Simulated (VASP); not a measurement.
# GeSe (Pnma) in VASP: a series of runs

The runs below take GeSe through single point, with PBE.

Everything below comes from runs of VASP 6.6.1. Logs are shortened: lines on timing, memory, paths and dates and some standing lists are left out, and cuts for length are marked.

**1. The structure**

The structure is orthorhombic, space group Pnma (No. 62). The conventional cell has a = 10.790 Å, b = 3.820 Å, c = 4.380 Å, α = 90.00°, β = 90.00°, γ = 90.00°. Se (site symmetry m) is surrounded by 3 Ge at 2.54 to 2.58 Å. Ge (site symmetry m) has 3 Se at 2.54 to 2.58 Å as nearest neighbours.

**2. Single point, PBE**

File INCAR:

```
SYSTEM = GeSe
PREC = Accurate
ENCUT = 520
EDIFF = 1E-6
ISMEAR = 0
SIGMA = 0.012
LREAL = .FALSE.
LASPH = .TRUE.
NELM = 80
ALGO = Fast
ISIF = 2
LWAVE = .FALSE.
LCHARG = .FALSE.
GGA = PE
NBANDS = 50
```

File KPOINTS:

```
regular mesh
0
G
  3 7 6
  0 0 0
```

File POSCAR:

```
GeSe
1.0
   10.7900000000      0.0000000000      0.0000000000
    0.0000000000      3.8200000000      0.0000000000
    0.0000000000      0.0000000000      4.3800000000
Se Ge
4 4
Direct
    0.1480000000      0.2500000000      0.5030000000
    0.6480000000      0.2500000000      0.9970000000
    0.3520000000      0.7500000000      0.0030000000
    0.8520000000      0.7500000000      0.4970000000
    0.8790000000      0.2500000000      0.1060000000
    0.3790000000      0.2500000000      0.3940000000
    0.6210000000      0.7500000000      0.6060000000
    0.1210000000      0.7500000000      0.8940000000
```

Potentials or basis: VASP PAW PBE potentials, release 64 (Se, Ge_d).

On the command line:

```
> cat potpaw_PBE.64/Se/POTCAR potpaw_PBE.64/Ge_d/POTCAR > POTCAR
> mpirun -np 1 vasp_std > vasp.out
```

OUTCAR:

```text
SYSTEM = GeSe
   PREC = Accurate
   ENCUT = 520
   EDIFF = 1E-6
   ISMEAR = 0
   LREAL = .FALSE.
   LASPH = .TRUE.
   NELM = 80
   ISIF = 2
   GGA = PE

 ion  position               nearest neighbor table
   1  0.148  0.250  0.503-   6 2.54   8 2.58   8 2.58
   2  0.648  0.250  0.997-   5 2.54   7 2.58   7 2.58
   3  0.352  0.750  0.003-   8 2.54   6 2.58   6 2.58
   4  0.852  0.750  0.497-   7 2.54   5 2.58   5 2.58
   5  0.879  0.250  0.106-   2 2.54   4 2.58   4 2.58
   6  0.379  0.250  0.394-   1 2.54   3 2.58   3 2.58
   7  0.621  0.750  0.606-   4 2.54   2 2.58   2 2.58
   8  0.121  0.750  0.894-   3 2.54   1 2.58   1 2.58

  LATTYP: Found a simple orthorhombic cell.
 ALAT       =     3.8200000000
 B/A-ratio  =     1.1465968586
 C/A-ratio  =     2.8246073298

  Lattice vectors:

 A1 = (   0.0000000000,   3.8200000000,   0.0000000000)
 A2 = (   0.0000000000,   0.0000000000,   4.3800000000)
 A3 = (  10.7900000000,   0.0000000000,   0.0000000000)

Analysis of symmetry for initial positions (statically):
=====================================================================
 Subroutine PRICEL returns:
 Original cell was already a primitive cell.

 Routine SETGRP: Setting up the symmetry group for a
 simple orthorhombic supercell.

 Subroutine GETGRP returns: Found  8 space group operations
 (whereof  2 operations were pure point group operations)
 out of a pool of  8 trial point group operations.

The static configuration has the point symmetry S_2 .
 The point group associated with its full space group is D_2h.

Analysis of symmetry for dynamics (positions and initial velocities):
=====================================================================
 Subroutine PRICEL returns:
 Original cell was already a primitive cell.

 Routine SETGRP: Setting up the symmetry group for a
 simple orthorhombic supercell.

 Subroutine GETGRP returns: Found  8 space group operations
 (whereof  2 operations were pure point group operations)
 out of a pool of  8 trial point group operations.

The dynamic configuration has the point symmetry S_2 .
 The point group associated with its full space group is D_2h.

 Subroutine INISYM returns: Found  8 space group operations
 (whereof  2 operations are pure point group operations),
 and found     1 'primitive' translations

----------------------------------------------------------------------------------------

                                     Primitive cell

  volume of cell :     180.5340

  direct lattice vectors                    reciprocal lattice vectors
    10.790000000  0.000000000  0.000000000     0.092678406  0.000000000  0.000000000
     0.000000000  3.820000000  0.000000000     0.000000000  0.261780105  0.000000000
     0.000000000  0.000000000  4.380000000     0.000000000  0.000000000  0.228310502

  length of vectors
    10.790000000  3.820000000  4.380000000     0.092678406  0.261780105  0.228310502

  position of ions in fractional coordinates (direct lattice)
     0.148000000  0.250000000  0.503000000
     0.648000000  0.250000000  0.997000000
     0.352000000  0.750000000  0.003000000
     0.852000000  0.750000000  0.497000000
     0.879000000  0.250000000  0.106000000
     0.379000000  0.250000000  0.394000000
     0.621000000  0.750000000  0.606000000
     0.121000000  0.750000000  0.894000000

  ion indices of the primitive-cell ions
   primitive index   ion index
                 1           1
                 2           2
                 3           3
                 4           4
                 5           5
                 6           6
                 7           7
                 8           8

----------------------------------------------------------------------------------------

 KPOINTS: regular mesh

Automatic generation of k-mesh.
 Grid dimensions read from file:
 generate k-points for:    3    7    6

 Generating k-lattice:

  Cartesian coordinates                     Fractional coordinates (reciprocal lattice)
     0.030892802  0.000000000  0.000000000     0.333333333  0.000000000  0.000000000
     0.000000000  0.037397158  0.000000000     0.000000000  0.142857143  0.000000000
     0.000000000  0.000000000  0.038051750     0.000000000  0.000000000  0.166666667

  Length of vectors
     0.030892802  0.037397158  0.038051750

  Shift w.r.t. Gamma in fractional coordinates (k-lattice)
     0.000000000  0.000000000  0.000000000

 Subroutine IBZKPT returns following result:
 ===========================================

 Found     32 irreducible k-points:

 Following reciprocal coordinates:
            Coordinates               Weight
  0.000000  0.000000  0.000000      1.000000
  0.333333  0.000000  0.000000      2.000000
  0.000000  0.142857  0.000000      2.000000
  0.333333  0.142857  0.000000      4.000000
  0.000000  0.285714  0.000000      2.000000
  0.333333  0.285714  0.000000      4.000000
[... 16 lines left out ...]
  0.000000  0.428571  0.333333      4.000000
  0.333333  0.428571  0.333333      8.000000
 [... further k-points ...]
   k-points           NKPTS =     32   k-points in BZ     NKDIM =     32   number of bands    NBANDS=     50
   number of dos      NEDOS =    301   number of ions     NIONS =      8
   total plane-waves  NPLWV =  80640
   dimension x,y,z NGX =    80 NGY =   28 NGZ =   36
   dimension x,y,z NGXF=   160 NGYF=   56 NGZF=   72
   ions per type =               4   4
   NGX,Y,Z   is equivalent  to a cutoff of  12.33, 12.19, 13.66 a.u.
   NGXF,Y,Z  is equivalent  to a cutoff of  24.65, 24.37, 27.33 a.u.
 SYSTEM =  GeSe
   PREC   = accura    normal or accurate (medium, high low for compatibility)
   ISTART =      0    job   : 0-new  1-cont  2-samecut
   ICHARG =      2    charge: 1-file 2-atom 10-const
   ISPIN  =      1    spin polarized calculation?
   LNONCOLLINEAR =      F non collinear calculations
   LSORBIT =      F    spin-orbit coupling
   LASPH  =      T    aspherical Exc in radial PAW
   ENCUT  =  520.0 eV  38.22 Ry    6.18 a.u.  20.06  7.10  8.14*2*pi/ulx,y,z
   NELM   =     80;   NELMIN=  2; NELMDL= -5     # of ELM steps
   EDIFF  = 0.1E-05   stopping-criterion for ELM
   LREAL  =      F    real-space projection
   EDIFFG = 0.1E-04   stopping-criterion for IOM
   NSW    =      0    number of steps for IOM
   IBRION =     -1    ionic relax: 0-MD 1-quasi-New 2-CG
   NFREE  =      0    steps in history (QN), initial steepest desc. (CG)
   ISIF   =      2    stress and relaxation
   ISYM   =      2    0-nonsym 1-usesym 2-fastsym
   POTIM  = 0.5000    time-step for ionic-motion
   TEBEG  =    0.0;   TEEND  =   0.0 temperature during run
   PSTRESS=    0.0 pullay stress
   NELECT =      80.0000    total number of electrons
   NUPDOWN=      -1.0000    fix difference up-down
   EMIN   =  10.00;   EMAX   =-10.00  energy-range for DOS
   EFERMI =   0.00;   METHOD = LEGACY
   ISMEAR =     0;   SIGMA  =   0.01  broadening in eV -4-tet -1-fermi 0-gaus
   EFERMI_NEDOS =   21; number of points for ismear=-14 and -15
   IALGO  =     68    algorithm
   IMIX   =      4    mixing-type and parameters
     AMIX     =   0.40;   BMIX     =  1.00
     AMIX_MAG =   1.60;   BMIX_MAG =  1.00
  volume/ion in A,a.u.               =      22.57       152.29
  Fermi-wavevector in a.u.,A,eV,Ry     =   1.248107  2.358580 21.194766  1.557771
  Thomas-Fermi vector in A             =   2.382209
   LORBIT       =      0    0 simple, 1 ext, 2 COOP (PROOUT), +10 PAW based schemes
   GGA     = PE    functional components
   LHFCALC =     F    Hartree Fock is set to
   AEXX    =    0.0000 exact exchange contribution
   IVDW    =     0    specifies the selected vdW correction
   LEPSILON=     F    determine dielectric tensor
   LRPA    =     F    only Hartree local field effects (RPA)
 non-spin polarized calculation
 RMM-DIIS sequential band-by-band and
 Gauss-broadening in eV      SIGMA  =   0.01
  energy-cutoff  :      520.00
  volume of cell :      180.53
 maximum number of plane-waves:      4878
   NGX = 41   NGY = 15   NGZ = 17

 number of electron      80.0000021 magnetization

 Free energy of the ion-electron system (eV)
  ---------------------------------------------------
  ext. energy  EPLUGINS =         0.00000000
  ---------------------------------------------------
  free energy    TOTEN  =       -33.74799551 eV

  energy without entropy =      -33.74799551  energy(sigma->0) =      -33.74799551

 E-fermi :   4.6332     XC(G=0): -10.0199

 val. band max:        4.5478000344   @ k =   0.0000   0.0000   0.3333
 cond. band min:       5.1775339356   @ k =   0.0000   0.0000   0.0000
 fundamental gap:      0.6297339012
 Fermi energy:         4.6332048087

 k-point     1 :       0.0000    0.0000    0.0000
  band No.  band energies     occupation
      1     -20.0322      2.00000
      2     -20.0296      2.00000
      3     -20.0287      2.00000
      4     -20.0274      2.00000
      5     -20.0270      2.00000
      6     -20.0268      2.00000
[... 42 lines left out ...]
     49       9.4642      0.00000
     50       9.9807      0.00000

 k-point     2 :       0.3333    0.0000    0.0000
  band No.  band energies     occupation
      1     -20.0316      2.00000
      2     -20.0304      2.00000
      3     -20.0284      2.00000
      4     -20.0278      2.00000
      5     -20.0268      2.00000
      6     -20.0261      2.00000
[... 42 lines left out ...]
     49       9.8838      0.00000
     50       9.9454      0.00000

 k-point     3 :       0.0000    0.1429    0.0000
  band No.  band energies     occupation
      1     -20.0307      2.00000
      2     -20.0298      2.00000
      3     -20.0295      2.00000
      4     -20.0279      2.00000
      5     -20.0263      2.00000
      6     -20.0259      2.00000
[... 42 lines left out ...]
     49       8.6775      0.00000
     50       9.9628      0.00000

 k-point     4 :       0.3333    0.1429    0.0000
  band No.  band energies     occupation
      1     -20.0305      2.00000
      2     -20.0301      2.00000
      3     -20.0291      2.00000
      4     -20.0283      2.00000
      5     -20.0264      2.00000
      6     -20.0261      2.00000
[... 999 lines left out ...]
 k-point    23 :       0.0000    0.4286    0.3333
  band No.  band energies     occupation
      1     -20.0345      2.00000
      2     -20.0342      2.00000
      3     -20.0335      2.00000
      4     -20.0331      2.00000
      5     -20.0213      2.00000
      6     -20.0207      2.00000
[... 42 lines left out ...]
     49       9.4669      0.00000
     50       9.4975      0.00000

 k-point    24 :       0.3333    0.4286    0.3333
  band No.  band energies     occupation
      1     -20.0343      2.00000
      2     -20.0341      2.00000
      3     -20.0336      2.00000
      4     -20.0333      2.00000
      5     -20.0211      2.00000
      6     -20.0207      2.00000
[... 42 lines left out ...]
     49       9.5973      0.00000
     50      10.0757      0.00000

 [... further k-points ...]

------------------------ aborting loop because EDIFF is reached ----------------------------------------

  FORCE on cell =-STRESS in cart. coord.  units (eV):
  Direction    XX          YY          ZZ          XY          YZ          ZX
  --------------------------------------------------------------------------------------
  -------------------------------------------------------------------------------------
  Total        4.3992387      3.6505592      2.9681103      0.0000000      0.0000000      0.0000000
  in kB       39.0417428     32.3974669     26.3409658      0.0000000      0.0000000      0.0000000
  external PRESSURE =      32.5933918 kB  Pullay stress =       0.0000000 kB

 VOLUME and BASIS-vectors are now :
 -----------------------------------------------------------------------------
  energy-cutoff  :      520.00
  volume of cell :      180.53
      direct lattice vectors                 reciprocal lattice vectors
    10.790000000  0.000000000  0.000000000     0.092678406  0.000000000  0.000000000
     0.000000000  3.820000000  0.000000000     0.000000000  0.261780105  0.000000000
     0.000000000  0.000000000  4.380000000     0.000000000  0.000000000  0.228310502

 POSITION                                       TOTAL-FORCE (eV/Angst)
 -----------------------------------------------------------------------------------
      1.59692      0.95500      2.20314        -0.260423     -0.000000     -0.040475
      6.99192      0.95500      4.36686        -0.260423     -0.000000      0.040475
      3.79808      2.86500      0.01314         0.260423     -0.000000     -0.040475
      9.19308      2.86500      2.17686         0.260423     -0.000000      0.040475
      9.48441      0.95500      0.46428         0.213131      0.000000     -0.040423
      4.08941      0.95500      1.72572         0.213131      0.000000      0.040423
      6.70059      2.86500      2.65428        -0.213131     -0.000000     -0.040423
      1.30559      2.86500      3.91572        -0.213131     -0.000000      0.040423
 -----------------------------------------------------------------------------------
    total drift:                               -0.000000     -0.000000      0.000000

  FREE ENERGIE OF THE ION-ELECTRON SYSTEM (eV)
  ---------------------------------------------------
  free  energy   TOTEN  =       -33.7479955117 eV

  energy  without entropy=      -33.7479955117  energy(sigma->0) =      -33.74799551
```

Wall time 4.8 min (1 thread of Intel Xeon Platinum 8259CL at 2.50GHz (Skylake/Cascade Lake), shared host); peak memory 0.39 GiB.

Results:

```
Free energy            : -33.7480 eV
Pressure               : 3.3 GPa
Largest force          : 0.264 eV/Å
Band gap on the k mesh : 0.63 eV, indirect (least direct gap 0.73 eV)
```

Forces on the atoms (eV/Å):
```
Se  -0.260  0.000 -0.040
Se  -0.260  0.000  0.040
Se   0.260  0.000 -0.040
Se   0.260  0.000  0.040
Ge   0.213  0.000 -0.040
Ge   0.213  0.000  0.040
Ge  -0.213  0.000 -0.040
Ge  -0.213  0.000  0.040
```

Caveat: an odd mesh through Γ misses points on the zone boundary, where band edges often lie.

**3. Single point, PBE**

File INCAR:

```
PREC = Accurate ; ENCUT = 520
EDIFF = 1E-6 ; ISMEAR = 0
SIGMA = 0.014 ; LREAL = False
LASPH = True ; NELM = 80
ALGO = Normal ; ISIF = 2
LWAVE = False ; LCHARG = True
GGA = PE ; LELF = True
LVHAR = True ; NBANDS = 50
```

File KPOINTS:

```
Automatic mesh
0
Gamma
  3 7 6
```

POSCAR is that of step 2.

Potentials or basis: VASP PAW PBE potentials, release 64 (Se, Ge_d).

On the command line:

```
> cat potpaw_PBE.64/Se/POTCAR potpaw_PBE.64/Ge_d/POTCAR > POTCAR
> mpirun -np 1 vasp_std > vasp.out
```

Wall time 4.5 min (1 thread of Intel Xeon Platinum 8259CL at 2.50GHz (Skylake/Cascade Lake), shared host); peak memory 0.39 GiB.

The run converged. Its results:

| Property | Result |
| --- | --- |
| Free energy | -33.7480 eV |
| Pressure | 3.3 GPa |
| Largest force | 0.264 eV/Å |
| Band gap on the k mesh | 0.63 eV, indirect (least direct gap 0.73 eV) |

Forces on the atoms (eV/Å):
```
Se  -0.260  0.000 -0.041
Se  -0.260  0.000  0.041
Se   0.260  0.000 -0.041
Se   0.260  0.000  0.041
Ge   0.213  0.000 -0.040
Ge   0.213  0.000  0.040
Ge  -0.213  0.000 -0.040
Ge  -0.213  0.000  0.040
```

Stress tensor (GPa, compression positive):
```
3.91 0.00 0.00
0.00 3.24 0.00
0.00 0.00 2.64
```

Levels at points of the mesh, in eV from the valence-band top:
| k point | band 38 | band 39 | band 40 | band 41 | band 42 | band 43 |
| --- | --- | --- | --- | --- | --- | --- |
| (0.00, 0.00, 0.00) | -1.11 | -0.83 | -0.10 | 0.63 | 2.64 | 2.73 |
| (0.00, 0.00, 0.50) | -1.02 | -0.40 | -0.40 | 1.33 | 1.33 | 2.09 |

Caveat: an odd mesh through Γ misses points on the zone boundary, where band edges often lie.

(Continued in part 2 of 2.)
